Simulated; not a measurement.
# All-electron card of YRh

```
CELL_PARAMETERS angstrom
3.41785 0.00000 0.00000
0.00000 3.41785 0.00000
0.00000 0.00000 3.41785
ATOMIC_POSITIONS crystal
Y 0.50000 0.50000 0.50000
Rh 0.00000 0.00000 0.00000
```

Atoms are numbered in the order listed.

Conventional cell: a = 3.418 Å, b = 3.418 Å, c = 3.418 Å, α = 90.00°, β = 90.00°, γ = 90.00°. Y (atom 1) has 8 Rh at 2.96 Å as nearest neighbours. Around Rh (atom 2) lie 8 Y at 2.96 Å.

Structure from Materials Project entry mp-191 (possibly hypothetical), not relaxed further.

Levels of theory: DFT, r2SCAN, all-electron LAPW, scalar-relativistic; DFT, r2SCAN, PAW with the program's default frozen-core files, scalar-relativistic.

For LAPW: a Γ-centred 12×12×12 k mesh, Fermi–Dirac smearing of 0.08 eV, basis error target 1 meV/atom, no spin polarisation. PAW takes a cutoff of 500 eV at this cell (files made with PBE, cores remade for this functional). The runs share mesh, smearing and spin set-up. Values come from LAPW unless marked.

| Quantity | Value |
| --- | --- |
| Density of states at the Fermi level (0.2 eV bin) | 0.74 states/eV per cell |
| Volume per atom | 19.96 Å³ |

Problem. Predict this quantity. Band gap.

Solution. none: bands cross the Fermi level, a metal.

Problem. Predict this quantity. Bader charges (from the PAW run).

Solution. Y1 +1.61, Rh2 -1.61 e.

Problem. Predict this quantity. Pressure at this cell.

Solution. -0.12 GPa.

Problem. Give the computed value. Löwdin charges (with 0.11 e of the cell spilling out of the atomic basis, so their sizes and signs hang on that basis).

Solution. Y1 0.28, Rh2 -0.18 e.

Run times: of two timed runs behind this (inputs of 2 atoms), the shorter took 20 s of wall time and the longer 33 s, on one thread (processor not recorded). The program was a development build.
